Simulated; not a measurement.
# InBi (P4/nmm): a series of runs

Aim: see how the results for InBi move with the level of theory and the settings. Levels: RPBE, r2SCAN. Tasks: band structure, elastic constants.

Program: an electronic-structure code. These are calculated values, not measurements. Logs are shortened: lines on timing, memory, paths and dates and some standing lists are left out, and cuts for length are marked.

### Step 1. The crystal as given

The structure is tetragonal, space group P4/nmm (No. 129). Conventional cell: a = 4.959 Å, b = 4.959 Å, c = 4.840 Å, α = 90.00°, β = 90.00°, γ = 90.00°. Around Bi (site symmetry 4mm) lie 4 In at 3.12 Å. Around In (site symmetry -4m2) lie 4 Bi at 3.12 Å and 4 In at 3.51 Å.

### Step 2. Band structure, RPBE

input.yaml reads:

```yaml
crystal:
  lattice:
    - [4.9589, 0.0, 0.0]
    - [0.0, 4.9589, 0.0]
    - [0.0, 0.0, 4.8396]
  atoms:
    - { symbol: Bi, position: [0.5, 0.0, 0.6082] }
    - { symbol: Bi, position: [0.0, 0.5, 0.3918] }
    - { symbol: In, position: [0.5, 0.5, 0.0] }
    - { symbol: In, position: [0.0, 0.0, 0.0] }
hamiltonian:
  xc: rpbe
  pseudopotentials: { kind: paw }
kpoints:
  mp_grid: { grid: [6, 6, 6] }
  band_path:
    path:
      - [[0.0, 0.0, 0.0], [0.0, 0.5, 0.0], [0.5, 0.5, 0.0], [0.0, 0.0, 0.0], [0.0, 0.0, 0.5], [0.0, 0.5, 0.5], [0.5, 0.5, 0.5], [0.0, 0.0, 0.5]]
      - [[0.0, 0.5, 0.0], [0.0, 0.5, 0.5]]
      - [[0.5, 0.5, 0.0], [0.5, 0.5, 0.5]]
    npoints: 14
scf:
  occupations: { method: fermi_dirac, width: 0.05 }
  n_extra_bands: 10
output:
  forces: true
  stress: true
  eigenvalues: true
  fatbands: false
  write_density: true
  write_potential: true
  elf: true
  volumetric_format: npy
```

Potentials or basis: built-in PAW.

On the command line:

```
> dft run input.yaml --threads 2 --pin off --max-ram 5120MiB --backend cpu --events-out ev --progress --plain --runs-dir out
```

Log:

```text
Warning: RAYON_NUM_THREADS=2 ignored (pool sized by the plan → 2); use --threads N
scf.n_extra_bands = 10 over 28 filled bands (N_el = 56.0): the run solves 38 bands
Engine: dft, x86_64-unknown-linux-gnu
Pseudopotentials: kind: paw
Pseudopotential: Bi, paw, valence charge 15, recommended cutoff 420 eV (normal), Bi.paw
Pseudopotential: In, paw, valence charge 13, recommended cutoff 420 eV (normal), In.paw
Functional definition: RPBE
  parameter kappa = 0.804
  parameter beta = 0.06672455060314922
  exchange = rpbe_x(kappa = kappa, mu = beta*pi^2/3)
  correlation = pbe_c(beta = beta)
Crystal: 4 atoms, lattice volume = 119.009 Å³
Basis set: ecut = 420 eV, 2325 PW (Γ), exchange–correlation on 72×72×72 points (8 copies of the dense FFT grid, shifted against one another)
Bands: 38, of which v1, the nominal top of the filled ones, is band 28 counted from 1 (27 counted from 0)
Symmetry: 16 space group operations
Space group: P4/nmm (ITA 129), of the structure as read, at distance tolerance 4.9e-5 Å
k-points: 40 of 216
Non-local potential: Bi, projectors of the file, l = 0: 2, l = 1: 2, l = 2: 2, l = 3: 2
Non-local potential: In, projectors of the file, l = 0: 2, l = 1: 2, l = 2: 2, l = 3: 2
PAW form: soft (Blöchl's): semilocal exchange-correlation on the pseudo side does not see the compensation charge
PAW frozen core: Bi, regenerated for the run's functional, and the local potential with it (the file was generated under x = pbe(κ = 0.804, μ = 0.2195149727645171), c = pbe(β = 0.06672455060314922))
PAW frozen core: In, regenerated for the run's functional, and the local potential with it (the file was generated under x = pbe(κ = 0.804, μ = 0.2195149727645171), c = pbe(β = 0.06672455060314922))
PAW one-centre angular grid: Bi, 590 points (default); XC on 64 Gauss nodes
PAW one-centre angular grid: In, 590 points (default); XC on 64 Gauss nodes
Initial density: superposition of atomic densities (neutral atoms: chi_scale 0, normalization atom), corrected by the library's trained network
Initial wavefunctions: pseudopotential atomic-orbital guess
Functional: x = rpbe, c = pbe(β = 0.06672455060314922)
SCF iter   1: F=—  HF=-36036.730526 eV  |F-HF|=—  |Δ(HF+E_count)|=         —  Δρ=3.29e-3  dr2=1.46e-2  ethr=1.77e-3  ⟨swp⟩=7.2  Hψ=7080  notcnv=0  defer=42
preconditioner: auto → Kerker (q_TF=auto, 2.406 Å⁻¹)  [metal: Δε(μ)=0.036 eV  Ē_g=19.176 eV  σ=0.050 eV  W_gap=0.18  n_scr=26 (ndim 8)  ℏωp=25.5 eV  f_vac=0.000  D(μ)=0.96/eV (n_scr^D=0)]
SCF iter   2: F=—  HF=-36036.726622 eV  |F-HF|=—  |Δ(HF+E_count)|=   3.90e-3  Δρ=1.52e-3  dr2=4.36e-3  ethr=2.60e-5  ⟨swp⟩=2.7  Hψ=3065  notcnv=0  defer=91
SCF iter   3: F=—  HF=-36036.725894 eV  |F-HF|=—  |Δ(HF+E_count)|=   7.28e-4  Δρ=4.49e-4  dr2=5.46e-4  ethr=7.79e-6  ⟨swp⟩=1.6  Hψ=1484  notcnv=0  defer=91
SCF iter   4: F=—  HF=-36036.725806 eV  |F-HF|=—  |Δ(HF+E_count)|=   8.83e-5  Δρ=9.83e-5  dr2=1.02e-5  ethr=9.76e-7  ⟨swp⟩=2.0  Hψ=1695  notcnv=0  defer=91
SCF iter   5: F=—  HF=-36036.725778 eV  |F-HF|=—  |Δ(HF+E_count)|=   2.77e-5  Δρ=2.44e-5  dr2=1.07e-6  ethr=1.82e-8  ⟨swp⟩=2.4  Hψ=2036  notcnv=0  defer=91
SCF iter   6: F=—  HF=-36036.725779 eV  |F-HF|=—  |Δ(HF+E_count)|=   5.56e-7  Δρ=9.33e-6  dr2=2.02e-7  ethr=1.92e-9  ⟨swp⟩=2.1  Hψ=2116  notcnv=0  defer=91
SCF iter   7: F=-36036.725779 eV  HF=-36036.725779 eV  |F-HF|=2.73e-9  |Δ(HF+E_count)|=   2.72e-8  Δρ=2.97e-6  dr2=1.57e-8  ethr=1.79e-10  ⟨swp⟩=14.8  Hψ=11513  notcnv=0
SCF 1 converged in 7 iterations: F = -36036.725779 eV  dr2 = 1.57e-8
NSCF: frozen V_eff on 129 k-points
SCF converged after 7 iterations
Free energy (F): -36036.725779 eV
Harris-Foulkes:  -36036.725779 eV  (|F-HF|=2.73e-9)
Internal energy: -36036.718291 eV  (E = F + TS)
E sigma→0 (E₀):  -36036.722035 eV
Entropy (-TS):   -0.007488 eV (-1.872 meV/atom)
Fermi energy:    10.394762 eV
--- Per-component energies (eV) ---
  E_band       = -236.782647
  E_kinetic    = 1087.681744
  E_local      = -5156.819838  (includes V_loc(G=0)·N_el)
  E_nonlocal   = 1850.755794
  E_hartree    = 1819.765715
  E_xc         = -735.486139
  E_vxc        = -486.859109  (∫ρ·V_xc dr)
  E_paw        = -29679.373354  (= ΣΔE_a)
  E_vpaw       = -1171.070635  (= ΣTr[D̂ρ^β])
  E_aug_tail   = -0.000772  (compensation charges beyond the density's cutoff)
  E_ewald      = -5223.491938
  E_core_change = 0.250496  (= ΣΔE_core)
  E_smearing   = -0.007488  (= −TS)
  E_closure    = 0.000000  (closes the sum)
  Σ components = -36036.725779   (vs F -36036.725779, Δ=0.00e0)
--- Forces (eV/Å), atoms counted from 1 ---
  atom   1  Bi     0.00000000     0.00000000    -0.18765229
  atom   2  Bi     0.00000000     0.00000000     0.18765229
  atom   3  In     0.00000000     0.00000000     0.00000000
  atom   4  In     0.00000000     0.00000000    -0.00000000
  max |Σ_I F_I| component: 3.04e-17 eV/Å
--- Stress (GPa, compression-positive) ---
        3.363836       0.000000       0.000000
        0.000000       3.363836       0.000000
        0.000000       0.000000       3.759064
  P = ⅓ Tr σ = 3.4956 GPa (34.956 kbar)
--- Band table (eV; the first three rows and the last of 40) ---
  k-point 0: bands = ["-12.2886", "-12.2714", "-12.2289", "-12.2289", "-12.2284", "-12.2284", "-12.2243", "-12.2183", "-12.2074", "-12.1737", "-4.2269", "-4.2258", "-4.1365", "-4.1160", "-4.1160", "-4.0444", "-4.0444", "-4.0137", "-4.0045", "-3.9089", "-1.7256", "0.8923", "5.9621", "7.0805", "7.0805", "7.7490", "8.3963", "11.2045", "11.5017", "11.5017", "13.6986", "13.6986", "13.9793", "14.2075", "16.4914", "16.5862", "16.5862", "16.7070"]
  k-point 1: bands = ["-12.2883", "-12.2710", "-12.2291", "-12.2291", "-12.2284", "-12.2284", "-12.2232", "-12.2185", "-12.2062", "-12.1739", "-4.2259", "-4.2259", "-4.1331", "-4.1203", "-4.1203", "-4.0461", "-4.0461", "-4.0110", "-4.0046", "-3.9089", "-1.5997", "0.7748", "5.2654", "7.2870", "7.2870", "7.8478", "9.4463", "10.7048", "11.1530", "11.1530", "13.0680", "13.4317", "13.4317", "14.8826", "16.6471", "16.8335", "17.0726", "17.0726"]
  k-point 2: bands = ["-12.2876", "-12.2701", "-12.2295", "-12.2295", "-12.2284", "-12.2284", "-12.2210", "-12.2189", "-12.2039", "-12.1744", "-4.2261", "-4.2233", "-4.1290", "-4.1290", "-4.1271", "-4.0493", "-4.0493", "-4.0059", "-4.0047", "-3.9089", "-1.2739", "0.4404", "4.4979", "7.8793", "7.8793", "8.0858", "9.6926", "10.1246", "10.1246", "11.6523", "11.9140", "13.6434", "13.6434", "15.2489", "16.2257", "16.2257", "16.7223", "17.2147"]
  k-point 39: bands = ["-12.2477", "-12.2477", "-12.2399", "-12.2399", "-12.2327", "-12.2327", "-12.2287", "-12.2287", "-12.1948", "-12.1948", "-4.2128", "-4.2128", "-4.1558", "-4.1558", "-4.0716", "-4.0716", "-4.0352", "-4.0352", "-3.9819", "-3.9819", "0.1452", "0.1452", "5.5753", "5.5753", "6.3055", "6.3055", "6.7584", "6.7584", "14.7004", "14.7004", "16.2574", "16.2574", "17.3572", "17.3572", "17.3965", "17.3965", "18.9810", "18.9810"]
```

bands.tsv:

```text
[... 150 lines left out ...]
6.273416	-22.642468	-22.642468	-22.634640	-22.634640	-22.627429	-22.627429	-22.623442	-22.623442	-22.589580	-22.589580	-14.607583	-14.607583	-14.550606	-14.550606	-14.466411	-14.466411	-14.430011	-14.430011	-14.376697	-14.376697	-10.249567	-10.249567	-4.819458	-4.819458	-4.089257	-4.089257	-3.636369	-3.636369	4.305598	4.305598	5.862628	5.862628	6.962392	6.962392	7.001700	7.001700	8.586214	8.586214
```

It took 6.9 s on 2 threads of INTEL XEON PLATINUM 8581C at 2.30GHz (Emerald Rapids), shared host; peak memory 0.63 GiB.

What came out:

- Free energy: -36036.7258 eV
- Pressure: 3.5 GPa
- Largest force: 0.188 eV/Å
- Band gap on the k mesh: none (metal or under the smearing width)

Forces in eV/Å, atoms in the order of the input:
```
Bi   0.000  0.000 -0.188
Bi   0.000  0.000  0.188
In   0.000  0.000  0.000
In   0.000  0.000  0.000
```

Levels at the corners of the path, in eV from the Fermi level:
```tsv
point	band 24	band 25	band 26	band 27	band 28	band 29	band 30	band 31	band 32	band 33
Γ	-3.31	-3.31	-2.65	-2.00	0.81	1.11	1.11	3.30	3.30	3.58
X	-4.58	-1.78	-1.78	-1.65	-1.65	1.39	1.39	2.90	2.90	4.72
M	-6.21	-1.05	-1.05	0.23	0.23	0.75	0.75	0.83	0.83	5.21
Γ	-3.31	-3.31	-2.65	-2.00	0.81	1.11	1.11	3.30	3.30	3.58
Z	-2.16	-1.84	-1.84	-1.17	-1.17	-0.98	1.04	2.80	3.68	3.68
R	-5.92	-1.15	-1.15	-0.83	-0.83	0.01	0.01	1.94	1.94	5.56
A	-4.82	-4.09	-4.09	-3.64	-3.64	4.31	4.31	5.86	5.86	6.96
Z	-2.16	-1.84	-1.84	-1.17	-1.17	-0.98	1.04	2.80	3.68	3.68
X	-4.58	-1.78	-1.78	-1.65	-1.65	1.39	1.39	2.90	2.90	4.72
R	-5.92	-1.15	-1.15	-0.83	-0.83	0.01	0.01	1.94	1.94	5.56
M	-6.21	-1.05	-1.05	0.23	0.23	0.75	0.75	0.83	0.83	5.21
A	-4.82	-4.09	-4.09	-3.64	-3.64	4.31	4.31	5.86	5.86	6.96
```

Caveat: spin-orbit coupling is left out, which moves the levels of the heavy elements; the PAW data sets come from PBE, with cores solved anew for the run's functional, which leaves a small shift of forces and pressure.

### Step 3. Band structure, r2SCAN

Edit input.yaml of step 2 so:

```diff
@@ -11,3 +11,3 @@
 hamiltonian:
-  xc: rpbe
+  xc: r2scan
   pseudopotentials: { kind: paw }
@@ -29,5 +29 @@
   fatbands: false
-  write_density: true
-  write_potential: true
-  elf: true
-  volumetric_format: npy
```

Potentials or basis: built-in PAW.

On the command line:

```
> dft run input.yaml --threads 2 --pin off --max-ram 5120MiB --backend cpu --events-out ev --progress --plain --runs-dir out
```

It took 14 s on 2 threads of INTEL XEON PLATINUM 8581C at 2.30GHz (Emerald Rapids), shared host; peak memory 0.8 GiB.

Results (log left out):

| Quantity | Value |
| --- | --- |
| Free energy | -36045.8289 eV |
| Pressure | 0.8 GPa |
| Largest force | 0.253 eV/Å |
| Band gap on the k mesh | none (metal or under the smearing width) |

Forces on the atoms (eV/Å):
```
Bi   0.000  0.000  0.253
Bi   0.000  0.000 -0.253
In   0.000  0.000  0.000
In   0.000  0.000  0.000
```

Stress tensor (GPa, compression positive):
```
0.67 0.00 0.00
0.00 0.67 0.00
0.00 0.00 1.20
```

Levels at the corners of the path, in eV from the Fermi level:
| point | band 24 | band 25 | band 26 | band 27 | band 28 | band 29 | band 30 | band 31 | band 32 | band 33 |
| --- | --- | --- | --- | --- | --- | --- | --- | --- | --- | --- |
| Γ | -3.49 | -3.49 | -2.65 | -2.08 | 1.00 | 1.10 | 1.10 | 3.49 | 3.49 | 3.75 |
| X | -4.71 | -1.90 | -1.90 | -1.75 | -1.75 | 1.61 | 1.61 | 3.04 | 3.04 | 4.99 |
| M | -6.46 | -1.17 | -1.17 | 0.18 | 0.18 | 0.89 | 0.89 | 1.07 | 1.07 | 5.54 |
| Γ | -3.49 | -3.49 | -2.65 | -2.08 | 1.00 | 1.10 | 1.10 | 3.49 | 3.49 | 3.75 |
| Z | -2.17 | -1.94 | -1.94 | -1.27 | -1.27 | -0.97 | 1.23 | 3.05 | 3.91 | 3.91 |
| R | -6.16 | -1.10 | -1.10 | -0.92 | -0.92 | 0.06 | 0.06 | 2.13 | 2.13 | 5.86 |
| A | -5.01 | -4.24 | -4.24 | -3.78 | -3.78 | 4.52 | 4.52 | 6.18 | 6.18 | 7.30 |
| Z | -2.17 | -1.94 | -1.94 | -1.27 | -1.27 | -0.97 | 1.23 | 3.05 | 3.91 | 3.91 |
| X | -4.71 | -1.90 | -1.90 | -1.75 | -1.75 | 1.61 | 1.61 | 3.04 | 3.04 | 4.99 |
| R | -6.16 | -1.10 | -1.10 | -0.92 | -0.92 | 0.06 | 0.06 | 2.13 | 2.13 | 5.86 |
| M | -6.46 | -1.17 | -1.17 | 0.18 | 0.18 | 0.89 | 0.89 | 1.07 | 1.07 | 5.54 |
| A | -5.01 | -4.24 | -4.24 | -3.78 | -3.78 | 4.52 | 4.52 | 6.18 | 6.18 | 7.30 |

Caveat: spin-orbit coupling is left out, which moves the levels of the heavy elements; the PAW data sets come from PBE, with cores solved anew for the run's functional, which leaves a small shift of forces and pressure.

### Step 4. Elastic constants, r2SCAN

input.yaml reads:

```yaml
crystal:
  lattice:
    - [4.9589, 0.0, 0.0]
    - [0.0, 4.9589, 0.0]
    - [0.0, 0.0, 4.8396]
  atoms:
    - { symbol: Bi, position: [0.5, 0.0, 0.6082] }
    - { symbol: Bi, position: [0.0, 0.5, 0.3918] }
    - { symbol: In, position: [0.5, 0.5, 0.0] }
    - { symbol: In, position: [0.0, 0.0, 0.0] }
hamiltonian:
  xc: r2scan
  pseudopotentials: { kind: paw }
kpoints:
  mp_grid: { grid: [5, 5, 5] }
scf:
  occupations: { method: fermi_dirac, width: 0.05 }
output:
  forces: true
  stress: true
elastic:
  mode: clamped_ion
  stencil: two_point
```

On the command line:

```
> dft run input.yaml --threads 2 --pin off --max-ram 5120MiB --backend cpu --events-out ev --progress --plain --runs-dir out
```

Run time: 52 s. Hardware: 2 threads of INTEL XEON PLATINUM 8581C at 2.30GHz (Emerald Rapids), shared host; peak memory 0.79 GiB.

The run converged. Its results:

* Free energy: -36045.8642 eV
* Pressure: 1.0 GPa
* Largest force: 0.151 eV/Å
* Band gap on the k mesh: none (metal or under the smearing width)
* Voigt bulk modulus: 52 GPa

Forces in eV/Å, atoms in the order of the input:
```
Bi   0.000  0.000  0.151
Bi   0.000  0.000 -0.151
In   0.000  0.000  0.000
In   0.000  0.000  0.000
```

Stress tensor (GPa, compression positive):
```
0.81 0.00 0.00
0.00 0.81 0.00
0.00 0.00 1.24
```

Levels at points of the mesh, in eV from the Fermi level:
```csv
k point,band 26,band 27,band 28,band 29,band 30,band 31
"(0.00, 0.00, 0.00)",-2.50,-1.93,1.13,1.24,1.24,3.64
```

Elastic tensor in Voigt notation (GPa, ions clamped, in the Cartesian axes of the cell as first typed):
```
63 59 38  0  0  0
59 63 38  0  0  0
39 39 73  0  0  0
 0  0  0 43  0  0
 0  0  0  0 43  0
 0  0  0  0  0 21
```

Caveat: elastic constants of metals need much finer meshes, so these are rough; spin-orbit coupling is left out, which moves the levels of the heavy elements; the PAW data sets come from PBE, with cores solved anew for the run's functional, which leaves a small shift of forces and pressure.

### Step 5. Overview

```csv
task,level,k mesh,cutoff (eV),points for each segment of the path,atoms under strain,gap on the mesh (eV),pressure (GPa),largest force (eV/Å)
band structure,RPBE,6 × 6 × 6,420,14,-,none,3.5,0.19
band structure,r2SCAN,6 × 6 × 6,500,14,-,none,0.8,0.25
elastic constants,r2SCAN,5 × 5 × 5,500,-,clamped,none,1.0,0.15
```

Alike in all rows: potentials or basis built-in PAW; no spin polarisation; cell as given; smearing fermi-dirac 0.05 eV.

Every run on the cell as given and a fine mesh finds a metal. The pressure there spans 0.8 GPa (r2SCAN) to 3.5 GPa (RPBE); a positive pressure means that this level wants a larger cell, a negative one a smaller.

Caveats: spin-orbit coupling is left out, which moves the levels of the heavy elements; the PAW data sets come from PBE, with cores solved anew for the run's functional, which leaves a small shift of forces and pressure; elastic constants of metals need much finer meshes, so these are rough (some runs).

Total energies depend on the potentials used, so only differences within one code and one set of settings carry meaning.
